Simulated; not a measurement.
Energy ranking of Nb5Ga3 structures

Method: DFT PBE, scalar-relativistic, plane waves, PAW. Settings: cutoff 420 eV, Γ-centred meshes no coarser than 0.19 Å⁻¹ for metals and 0.3 Å⁻¹ for insulators (2π included), Gaussian smearing.

All energies are static (0 K, no zero-point motion). Only the structures computed here compete, so a lower one can exist. For metals, differences of a few meV/atom aren't resolved. No run is spin-polarised.

| # | started from | space group | atoms | V (Å³/atom) | ΔE (meV/atom) | gap on mesh (eV) |
| --- | --- | --- | --- | --- | --- | --- |
| 1 | database cell | I4/mcm (No. 140) | 16 | 17.0 | 0 | 0.00 |
| 2 | database cell | P6_3/mcm (No. 193) | 16 | 17.3 | 87 | 0.00 |
| 3 | database cell | I4/mcm (No. 140) | 16 | 17.5 | 249 | 0.00 |

The lowest structure: Space group I4/mcm (No. 140), tetragonal, a = 10.358 Å, c = 5.075 Å. Nb on Wyckoff site k (8 atoms of the primitive cell) is coordinated by 4 Ga at 2.73–2.76 Å, 2 Ga at 2.95 Å, 3 Nb at 2.97–2.98 Å and 6 Nb at 3.25–3.42 Å; around Nb on Wyckoff site b (2 atoms of the primitive cell) lie 2 Nb at 2.54 Å, 4 Ga at 2.74 Å and 8 Nb at 3.25 Å; Ga on Wyckoff site h (4 atoms of the primitive cell) is coordinated by 6 Nb at 2.74–2.76 Å and 4 Nb at 2.95 Å; Ga on Wyckoff site a (2 atoms of the primitive cell) has 2 Ga at 2.54 Å and 8 Nb at 2.73 Å. Its energy against the elements is -0.34 eV/atom. Energies over the elements count from the lowest elemental structures computed at the same level, with no empirical corrections.

```cif
data_structure
_symmetry_space_group_name_H-M 'I4/mcm'
_symmetry_Int_Tables_number 140
_cell_length_a 10.3581
_cell_length_b 10.3581
_cell_length_c 5.0753
_cell_angle_alpha 90.000
_cell_angle_beta 90.000
_cell_angle_gamma 90.000
_cell_volume 544.54
loop_
_atom_site_label
_atom_site_type_symbol
_atom_site_symmetry_multiplicity
_atom_site_Wyckoff_symbol
_atom_site_fract_x
_atom_site_fract_y
_atom_site_fract_z
_atom_site_occupancy
Nb1 Nb 16 k 0.92424 0.77884 0.50000 1
Nb2 Nb 4 b 0.00000 0.50000 0.75000 1
Ga1 Ga 8 h 0.83449 0.66551 0.00000 1
Ga2 Ga 4 a 0.00000 0.00000 0.75000 1
```

The second: Space group P6_3/mcm (No. 193), hexagonal, a = 7.776 Å, c = 5.285 Å. Nb on Wyckoff site d (4 atoms of the primitive cell) has 2 Nb at 2.64 Å, 6 Ga at 2.74 Å and 6 Nb at 3.26 Å; Nb on Wyckoff site g (6 atoms of the primitive cell) is coordinated by 5 Ga at 2.68–2.87 Å and 10 Nb at 3.26–3.34 Å; around Ga lie 9 Nb at 2.68–2.87 Å and 2 Ga at 3.13 Å.

Timing: 7 of the runs behind this took 4.8 s to 12 min of wall time each (median 3.4 min), on 1 to 4 threads of various Arm Neoverse and Intel Xeon processors (where recorded). Launch command of the longest: `dft run input.yaml --threads 1 --pin off --max-ram 2560MiB --backend cpu --events-out ev --progress --plain --runs-dir out`. Some hosts were shared, so the times are rough. The program was a development build.
